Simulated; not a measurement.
# LuAl3 (Pm-3m): convergence with ecutfock ratio

Aim: find how far ecutfock ratio must go before the results for LuAl3 settle, at PBE0. This setting moves, with any that are tied to it; all else stays.

All numbers are computed with an electronic-structure code; they aren't measurements. Logs are shortened: lines on timing, memory, paths and dates and some standing lists are left out, and cuts for length are marked.

## 1. The crystal as given

It takes space group Pm-3m (No. 221, cubic). The conventional cell has a = 4.169 Å, b = 4.169 Å, c = 4.169 Å, α = 90.00°, β = 90.00°, γ = 90.00°. Lu (site symmetry m-3m) has 12 Al at 2.95 Å as nearest neighbours. Al (site symmetry 4/mmm) has 4 Lu at 2.95 Å and 8 Al at 2.95 Å as nearest neighbours.

The cell comes from a database or a generator and needn't be the stable form of this composition.

## 2. With ecutfock ratio 1

Input file input.yaml:

```yaml
crystal:
  lattice:
    - [4.16854226, 0.0, 0.0]
    - [0.0, 4.16854226, 0.0]
    - [0.0, 0.0, 4.16854226]
  atoms:
    - { symbol: Lu, position: [0.0, 0.0, 0.0] }
    - { symbol: Al, position: [0.5, 0.0, 0.5] }
    - { symbol: Al, position: [0.5, 0.5, 0.0] }
    - { symbol: Al, position: [0.0, 0.5, 0.5] }
hamiltonian:
  xc: pbe0
  pseudopotentials: { kind: paw }
kpoints:
  mp_grid: { grid: [4, 4, 4] }
scf:
  occupations: { method: cold, width: 0.1 }
  exx: { ecutfock_ratio: 1 }
output:
  forces: true
  stress: true
  eigenvalues: true
```

Potentials or basis: built-in PAW.

The run is started by

```
$ dft run input.yaml --threads 2 --pin off --max-ram 5632MiB --backend cpu --events-out ev --progress --plain --runs-dir out
```

It took 21 s on 2 threads of Arm Neoverse V1, shared host; peak memory 0.81 GiB.

What came out:

| Property | Result |
| --- | --- |
| Free energy | -16345.4862 eV |
| Pressure | 2.3 GPa |
| Band gap on the k mesh | none (metal or under the smearing width) |

## 3. With ecutfock ratio 2

Edit input.yaml of step 2 so:

```diff
@@ -17,3 +17,3 @@
   occupations: { method: cold, width: 0.1 }
-  exx: { ecutfock_ratio: 1 }
+  exx: { ecutfock_ratio: 2 }
 output:
```

Potentials or basis: built-in PAW.

The run is started by

```
$ dft run input.yaml --threads 2 --pin off --max-ram 5632MiB --backend cpu --events-out ev --progress --plain --runs-dir out
```

It took 23 s on 2 threads of Arm Neoverse V1, shared host; peak memory 0.87 GiB.

Results:

```yaml
Free_energy: -16345.5267 eV
Pressure: 2.3 GPa
Band_gap_on_the_k_mesh: none (metal or under the smearing width)
```

## 4. With ecutfock ratio 3

Edit input.yaml of step 3 so:

```diff
@@ -17,3 +17,3 @@
   occupations: { method: cold, width: 0.1 }
-  exx: { ecutfock_ratio: 2 }
+  exx: { ecutfock_ratio: 3 }
 output:
```

The run is started by

```
$ dft run input.yaml --threads 2 --pin off --max-ram 5632MiB --backend cpu --events-out ev --progress --plain --runs-dir out
```

Wall time 26 s (2 threads of Arm Neoverse V1, shared host); peak memory 0.99 GiB.

Results (log left out):

- Free energy: -16345.5269 eV
- Pressure: 2.3 GPa
- Band gap on the k mesh: none (metal or under the smearing width)

## 5. With ecutfock ratio 4

Edit input.yaml of step 4 so:

```diff
@@ -17,3 +17,3 @@
   occupations: { method: cold, width: 0.1 }
-  exx: { ecutfock_ratio: 3 }
+  exx: { ecutfock_ratio: 4 }
 output:
```

Potentials or basis: built-in PAW.

The run is started by

```
$ dft run input.yaml --threads 2 --pin off --max-ram 5632MiB --backend cpu --events-out ev --progress --plain --runs-dir out
```

Standard output:

```text
Warning: output.stress: scf.convergence.dr2_threshold = 1e-7 eV (the SCF's general default) is looser than the 4e-10 eV advised for a printed stress (1e-10 eV for each atom of the cell: 4). What an SCF threshold leaves in a stress goes as its square root, and in the free energy as the threshold itself, and one threshold admits the most on a small cell: of the crystals measured, under no hybrid functional and no lock of the moments, on runs that ended without the residual-converged pass, on stresses that held no estimate of that error, the worst erred by over 100 MPa in a component at 1e-7 eV an atom and by under 5 at 1e-10. Set scf.convergence.dr2_threshold to 4e-10 eV or tighter. The threshold is an SCF's pass mark: one that does not reach it within its budget of iterations ends unconverged, or closes short of it on a stop that the run arms, and scf.convergence.dr2_threshold's page says what that costs each kind of run
Warning: output.stress: scf.exx.energy_threshold = 1e-6 eV is looser than the 4e-8 eV advised for a stress under a hybrid functional (1e-8 eV for each atom of the cell: 4). Every SCF of the exchange loop can meet its threshold on dr2 while the loop round them stops early: no threshold on dr2 bounds what that leaves in the stress. Set scf.exx.energy_threshold to 4e-8 eV or tighter. The threshold is the loop's pass mark: a loop that does not reach it within its budget of cycles ends unconverged, and scf.exx.energy_threshold's page has the law
Warning: RAYON_NUM_THREADS=2 ignored (pool sized by the plan → 2); use --threads N
Engine: dft, aarch64-unknown-linux-gnu
Pseudopotentials: kind: paw
Pseudopotential: Lu, paw, valence charge 25, recommended cutoff 420 eV (normal), Lu.paw
Pseudopotential: Al, paw, valence charge 3, recommended cutoff 420 eV (normal), Al.paw
Functional definition: PBE0
  parameter a = 0.25
  parameter kappa = 0.804
  parameter beta = 0.06672455060314922
  exchange = (1 - a)*pbe_x(kappa = kappa, mu = beta*pi^2/3) + a*exact_x
  correlation = pbe_c(beta = beta)
Crystal: 4 atoms, lattice volume = 72.436 Å³
Basis set: ecut = 420 eV, 1365 PW (Γ), exchange–correlation on 60×60×60 points (8 copies of the dense FFT grid, shifted against one another)
Bands: 21, of which v1, the nominal top of the filled ones, is band 17 counted from 1 (16 counted from 0)
Symmetry: 48 space group operations
Space group: Pm-3m (ITA 221), of the structure as read, at distance tolerance 4.2e-5 Å
k-points: 10 of 64
Non-local potential: Lu, projectors of the file, l = 0: 3, l = 1: 2, l = 2: 2, l = 3: 3
Non-local potential: Al, projectors of the file, l = 0: 2, l = 1: 2, l = 2: 1
PAW form: soft (Blöchl's): semilocal exchange-correlation on the pseudo side does not see the compensation charge
PAW frozen core: Lu, regenerated for the run's functional, and the local potential with it (the file was generated under x = pbe(κ = 0.804, μ = 0.2195149727645171), c = pbe(β = 0.06672455060314922))
PAW frozen core: Al, regenerated for the run's functional, and the local potential with it (the file was generated under x = pbe(κ = 0.804, μ = 0.2195149727645171), c = pbe(β = 0.06672455060314922))
PAW one-centre angular grid: Lu, 590 points (default); XC on 64 Gauss nodes
PAW one-centre angular grid: Al, 110 points (default); XC on 64 Gauss nodes
Initial density: superposition of atomic densities (neutral atoms: chi_scale 0, normalization atom), corrected by the library's trained network
Initial wavefunctions: pseudopotential atomic-orbital guess
Functional: x = pbe(κ = 0.804, μ = 0.2195149727645171), c = pbe(β = 0.06672455060314922), warm-up for x = 0.75 pbe(κ = 0.804, μ = 0.2195149727645171) + 0.25 exact, c = pbe(β = 0.06672455060314922)
SCF iter   1: F=—  HF=-16346.421664 eV  |F-HF|=—  |Δ(HF+E_count)|=         —  Δρ=2.58e-3  dr2=8.76e-3  ethr=1.77e-3  ⟨swp⟩=9.6  Hψ=1047  notcnv=0
preconditioner: auto → Kerker (q_TF=auto, 2.405 Å⁻¹)  [metal: Δε(μ)=0.078 eV  Ē_g=6.477 eV  σ=0.100 eV  W_gap=0.44  n_scr=18 (ndim 8)  ℏωp=22.2 eV  f_vac=0.000  D(μ)=5.38/eV (n_scr^D=56)]
SCF iter   2: F=—  HF=-16346.424382 eV  |F-HF|=—  |Δ(HF+E_count)|=   2.72e-3  S|Δr|=    0.00e0  Δρ=1.64e-3  dr2=2.78e-3  ethr=2.58e-5  ⟨swp⟩=5.1  Hψ=716  notcnv=0  defer=1
SCF iter   3: F=—  HF=-16346.423515 eV  |F-HF|=—  |Δ(HF+E_count)|=   8.67e-4  S|Δr|=    0.00e0  Δρ=1.15e-3  dr2=1.62e-3  ethr=8.18e-6  ⟨swp⟩=4.2  Hψ=538  notcnv=0
SCF iter   4: F=—  HF=-16346.423212 eV  |F-HF|=—  |Δ(HF+E_count)|=   3.03e-4  S|Δr|=    0.00e0  Δρ=5.86e-4  dr2=4.54e-4  ethr=4.75e-6  ⟨swp⟩=2.2  Hψ=384  notcnv=0
iter 5 solved again at ethr=5.51e-8 eV; its pass at ethr=1.34e-6 eV (dr2=1.87e-5 eV) is discarded
SCF iter   5: F=—  HF=-16346.423127 eV  |F-HF|=—  |Δ(HF+E_count)|=   8.42e-5  S|Δr|=    0.00e0  Δρ=1.18e-4  dr2=1.52e-5  ethr=5.51e-8  ⟨swp⟩=4.3  Hψ=1013  notcnv=0
[... 34 lines left out ...]
SCF iter   2: F=—  HF=-16345.526895 eV  |F-HF|=—  |Δ(HF+E_count)|=   4.53e-5  S|Δr|=    0.00e0  Δρ=5.03e-5  dr2=8.41e-6  ethr=1.92e-8  ⟨swp⟩=4.9  Hψ=674  notcnv=0
SCF iter   3: F=—  HF=-16345.526898 eV  |F-HF|=—  |Δ(HF+E_count)|=   3.20e-6  S|Δr|=    0.00e0  Δρ=2.28e-5  dr2=6.80e-7  ethr=7.20e-9  ⟨swp⟩=3.0  Hψ=469  notcnv=0
SCF iter   4: F=—  HF=-16345.526899 eV  |F-HF|=—  |Δ(HF+E_count)|=   2.38e-7  S|Δr|=    0.00e0  Δρ=6.05e-6  dr2=6.71e-8  ethr=1.19e-9  ⟨swp⟩=4.0  Hψ=609  notcnv=0
SCF iter   5: F=—  HF=-16345.526899 eV  |F-HF|=—  |Δ(HF+E_count)|=   1.63e-8  S|Δr|=    0.00e0  Δρ=5.79e-6  dr2=2.62e-8  ethr=1.17e-10  ⟨swp⟩=4.4  Hψ=668  notcnv=0
SCF iter   6: F=-16345.526899 eV  HF=-16345.526899 eV  |F-HF|=5.49e-9  |Δ(HF+E_count)|=   8.49e-9  S|Δr|=    0.00e0  Δρ=1.59e-6  dr2=5.76e-9  ethr=5.64e-11  ⟨swp⟩=4.1  Hψ=643  notcnv=0
SCF 3 converged in 6 iterations: F = -16345.526899 eV  dr2 = 5.76e-9
  Residual-converged pass: ⟨swp⟩=3.4  Hψ=409  notcnv=0  max |occ|·‖R‖ = 2.4e-6 eV (tolerance 2.4e-6 eV)  dr2=5.78e-9  dr2_onsite=1.50e-9  max |Δocc| = 1.6e-12
hybrid outer 2: dexx = +5.861e-6 eV, tail = 2.57e-7 eV, Δε = 9.09e-3 eV (about 5.57e-4 eV left of the loop's levels)
Frozen-core exchange: fock
SCF iter   1: F=—  HF=-16345.526898 eV  |F-HF|=—  |Δ(HF+E_count)|=         —  Δρ=1.82e-6  dr2=7.11e-9  ethr=3.77e-9  ⟨swp⟩=3.3  Hψ=437  notcnv=0
preconditioner: auto → none  [insulator: Δε(μ)=0.433 eV  Ē_g=9.272 eV  σ=0.100 eV  W_gap=0.62  n_scr=18 (ndim 8)  ℏωp=22.2 eV  f_vac=0.000  D(μ)=2.49/eV (n_scr^D=18)]
SCF iter   2: F=-16345.526898 eV  HF=-16345.526898 eV  |F-HF|=2.55e-9  |Δ(HF+E_count)|=   5.55e-9  S|Δr|=    0.00e0  Δρ=1.21e-6  dr2=3.10e-9  ethr=1.54e-11  ⟨swp⟩=4.6  Hψ=726  notcnv=0
SCF 4 converged in 2 iterations: F = -16345.526898 eV  dr2 = 3.10e-9
  Residual-converged pass: ⟨swp⟩=2.5  Hψ=358  notcnv=0  max |occ|·‖R‖ = 2.4e-6 eV (tolerance 2.4e-6 eV)  dr2=3.10e-9  dr2_onsite=1.48e-9  max |Δocc| = 1.3e-13
hybrid outer 3: dexx = +3.300e-9 eV, tail = 9.28e-9 eV, Δε = 3.09e-4 eV (about 1.60e-4 eV left of the loop's levels), ΔF = 2.43e-30 eV/Å (tail inf)
hybrid SCF converged: 3 outer / 21 inner (+10 warm-up), last move |dexx| = 3.30e-9 eV, tail = 9.28e-9 eV
Stability not checked: this state was not tested for a lower state beside it, because the functional holds exact exchange (a hybrid, or Hartree-Fock), whose exchange loop this test does not read (fock_operator; see scf.lower_state_search)
Free energy (F): -16345.526898 eV
Frozen-core exchange: fock
Harris-Foulkes:  -16345.526898 eV  (|F-HF|=2.55e-9)
Internal energy: -16345.525490 eV  (E = F + TS)
E sigma→0 (E₀):  -16345.526429 eV
Entropy (-TS):   -0.001408 eV (-0.352 meV/atom)
Fermi energy:    10.925284 eV
--- Per-component energies (eV) ---
  E_band       = -85.079273
  E_kinetic    = 488.525127
  E_local      = -8155.758889  (includes V_loc(G=0)·N_el)
  E_nonlocal   = 594.597553
  E_hartree    = 3531.659895
  E_xc         = -261.979696
  E_vxc        = -268.669838  (∫ρ·V_xc dr)
  E_exx        = -130.445764  (= α·E_x^exact, valence–valence)
  E_paw        = -8711.407865  (= ΣΔE_a)
  E_vpaw       = 453.795369  (= ΣTr[D̂ρ^β])
  E_aug_tail   = 0.000032  (compensation charges beyond the density's cutoff)
  E_ewald      = -3702.225502
  E_core_change = 1.509619  (= ΣΔE_core)
  E_smearing   = -0.001408  (= −TS)
  E_closure    = -0.000000  (closes the sum)
  Σ components = -16345.526898   (vs F -16345.526898, Δ=0.00e0)
--- Forces (eV/Å), atoms counted from 1 ---
  atom   1  Lu    -0.00000000    -0.00000000     0.00000000
  atom   2  Al     0.00000000    -0.00000000     0.00000000
  atom   3  Al     0.00000000    -0.00000000     0.00000000
  atom   4  Al     0.00000000     0.00000000     0.00000000
  max |Σ_I F_I| component: 1.20e-30 eV/Å
--- Stress (GPa, compression-positive) ---
        2.253718      -0.000000       0.000000
       -0.000000       2.253718       0.000000
        0.000000       0.000000       2.253718
  P = ⅓ Tr σ = 2.2537 GPa (22.537 kbar)
--- Band table (eV; the first three rows and the last of 10) ---
  k-point 0: bands = ["-48.2668", "-17.7318", "-17.7318", "-17.7318", "-0.8175", "3.0928", "3.0928", "3.0928", "3.0935", "3.0935", "3.0935", "3.1101", "7.2686", "7.2686", "8.6513", "8.6513", "8.6513", "12.5580", "13.5795", "13.5795", "13.5795"]
  k-point 1: bands = ["-48.2659", "-17.7697", "-17.7266", "-17.7266", "-0.1413", "3.0815", "3.0857", "3.0941", "3.0941", "3.1032", "3.1032", "3.1074", "4.6796", "7.8245", "8.5897", "8.5897", "10.3048", "12.8181", "12.8181", "13.7762", "13.8846"]
  k-point 2: bands = ["-48.2655", "-17.8089", "-17.7220", "-17.7220", "1.5682", "1.9984", "3.0785", "3.0950", "3.0951", "3.0951", "3.1048", "3.1138", "3.1138", "8.4727", "8.4727", "8.7491", "11.8949", "12.5084", "12.5084", "12.9561", "14.2456"]
  k-point 9: bands = ["-48.2631", "-17.7888", "-17.7888", "-17.7888", "3.0595", "3.0976", "3.0976", "3.0976", "3.1105", "3.1105", "3.1105", "4.8799", "4.8799", "4.8799", "5.7775", "7.4326", "7.4326", "7.4326", "11.9885", "16.2433", "16.2433"]
```

Run time: 26 s. Hardware: 2 threads of Arm Neoverse V1, shared host; peak memory 1 GiB.

Results:

- Free energy: -16345.5269 eV
- Pressure: 2.3 GPa
- Band gap on the k mesh: none (metal or under the smearing width)

## 6. Summary

| ecutfock ratio | energy less the tightest run, at zero smearing (meV/atom) | SCF cycles | CPU time (s) | peak memory (GiB) |
| --- | --- | --- | --- | --- |
| 1 | 10.18 | 31 | 37 | 0.81 |
| 2 | 0.05 | 31 | 41 | 0.87 |
| 3 | 0.00 | 31 | 48 | 0.99 |
| 4 | 0.00 | 31 | 47 | 1 |

Against the tightest run, the energy stays within 1 meV/atom from 2 on. The tightest run that finished is the yardstick and may itself not be fully converged.

Caveats: all runs use coarse meshes; the PAW data sets come from PBE, with cores solved anew for the run's functional, which leaves a small shift of forces and pressure; the thresholds are loose for stress.
